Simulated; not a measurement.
Defects and dopants in Al2O3

Calculated with a plane-wave PAW code (scalar-relativistic, PAW set soft_2), not measured. The host crystal, relaxed (Kohn–Sham gap 6.03 eV):

```
Al O
1.0
     2.38693    1.37810    4.33829
    -2.38693    1.37810    4.33829
     0.00000   -2.75619    4.33829
Al O
4 6
Direct
  0.14792 0.14792 0.14792
  0.35208 0.35208 0.35208
  0.64792 0.64792 0.64792
  0.85208 0.85208 0.85208
  0.94414 0.55586 0.25000
  0.44414 0.75000 0.05586
  0.55586 0.25000 0.94414
  0.25000 0.94414 0.55586
  0.75000 0.05586 0.44414
  0.05586 0.44414 0.75000
```

Atoms are relaxed in small periodic supercells at the host's cell. Formation energies are those of the neutral defect, with atoms from and to the elements' standard states and no corrections; they are left out where an element with a U changes, an open 4f shell is known to end too high at times, atoms moved far or the cell holds a carrier in a band. Distances are those to the atoms of the nearest element, out to 1.25 times the shortest (mean and range); atoms of other elements can lie among them. They are left out where the atom moved off its site or the cell is too small to hold the shell. Moments under 0.05 μB aren't shown.

| defect | method | host atoms | formation energy (eV) | moment on the added atom (μB) | nearest element, host → defect (Å) | notes |
| --- | --- | --- | --- | --- | --- | --- |
| Sr on an Al site | PBEsol | 40 | 6.35 | – | – | c |
| Y on an Al site | PBEsol | 40 | 1.03 | – | 6 O: 1.92 (1.86 to 1.97) → 2.17 (2.05 to 2.28) | – |
| Cd on an Al site | PBEsol | 40 | 8.15 | 0.13 | 6 O: 1.92 (1.86 to 1.97) → 2.14 (2.04 to 2.23) | c |
| Te on an O site | PBEsol | 40 | ? | – | ? | – |
| Ba on an Al site | PBEsol | 40 | 8.55 | 0.08 | – | c |
| Gd on an Al site | PBEsol | 40 | 1.73 | 6.65 | 6 O: 1.92 (1.86 to 1.97) → 2.21 (2.07 to 2.35) | a b |
| Lu on an Al site | PBEsol | 40 | 0.69 | – | 6 O: 1.92 (1.86 to 1.97) → 2.13 (2.03 to 2.22) | – |
| Hf on an Al site | PBEsol | 40 | – | 0.23 | 6 O: 1.92 (1.86 to 1.97) → 2.09 (2.01 to 2.18) | d |
| Hg on an Al site | PBEsol | 40 | 10.25 | 0.20 | – | c |

Notes: a, Gd without a U keeps its half-filled shell, but its 4f levels lie too near the Fermi level; b, open f or d shells may hold a state above the lowest; c, the neutral cell has a partly filled level in the gap; d, the neutral cell holds a carrier in a band of the host.

Problem. What does the calculation give for the withheld row?

Solution. formation energy (eV): 14.92; nearest element, host → defect (Å): 4 Al: 1.92 (1.86 to 1.97) → 2.27 (2.23 to 2.32).

Among the PBEsol rows the formation energy rises in the order Lu on an Al site (0.69), Y on an Al site (1.03), Gd on an Al site (1.73), Sr on an Al site (6.35), Cd on an Al site (8.15), Ba on an Al site (8.55), Hg on an Al site (10.25), Te on an O site (14.92).

Caveats: atoms kept the symmetry of the start, so a distorted state could lie lower; small cells.

Run times: 32 of the runs behind this needed 1.3 to 88 s of wall time each (median 14 s), on 8 threads of various Arm Neoverse and Intel Xeon processors. Of these: PBEsol single point (5 runs, 40 atoms), 1.3 to 4 s each; PBEsol cell relaxation (5 runs, 10 atoms), 6.4 to 18 s each; PBEsol relaxation (14 runs, 40 atoms), 14 to 88 s each; PBEsol phonon run (3 runs), 37 to 84 s each. Launch command: `dft run input.yaml --threads 8 --pin off --max-ram 16384MiB --backend cpu --events-out ev --progress --plain --runs-dir out`. Each time covers all that its run computed. The machines were shared with other jobs. The program was a development build.
